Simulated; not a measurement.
**EuCd2P2**

The computed numbers are results of PBE+U (U_eff = 6 eV on Eu 4f), scalar-relativistic (collinear spin) in a plane-wave PAW code at 420 eV, Γ-centred 6×6×4 mesh, 0.05 eV Gaussian smearing. The datasets are the program's generated set soft_2.

```
Cd Eu P
1.0
     4.36530    0.00000    0.00000
    -2.18265    3.78046    0.00000
     0.00000    0.00000    7.21177
Cd Eu P
2 1 2
Cartesian
  2.1826 1.2602 2.6156
  0.0000 2.5203 4.5961
  0.0000 0.0000 0.0000
  2.1826 1.2602 5.4187
  0.0000 2.5203 1.7931
```

The chain of runs began from a structure of the Materials Project database, expanded in volume; all values here are this work's own. Such entries can be computed or ordered models and not known phases.

Magnetic state: ferromagnetic, site spin moments Eu 6.89 μB.

Elastic constants come from the stress of slightly strained cells with relaxed atoms, in GPa, Voigt order xx, yy, zz, yz, xz, xy in the Cartesian frame of the vectors above.

```
113  34  30  -2   0   0
 34 113  30   2   0   0
 30  30  87   0   0   0
 -2   2   0  32   0   0
  0   0   0   0  32  -2
  0   0   0   0  -2  40
```

Question: Is the crystal mechanically stable, and what are its polycrystalline moduli?

Answer: Stable against homogeneous strain: the smallest eigenvalue of the tensor is 32 GPa. Hill averages: K = 55 GPa, G = 35 GPa, E = 87 GPa, ν = 0.24.

The equation of state, an independent route, gives B0 = 54 GPa; its match is the Reuss value, 54 GPa, which holds for uniform pressure.

Cost: 3 min on 4 threads of Arm Neoverse V2, with other jobs on the host, peak memory 0.95 GiB.

These numbers lack spin–orbit coupling. Site moments are of spin, integrated over atomic spheres. No antiparallel order was tried.
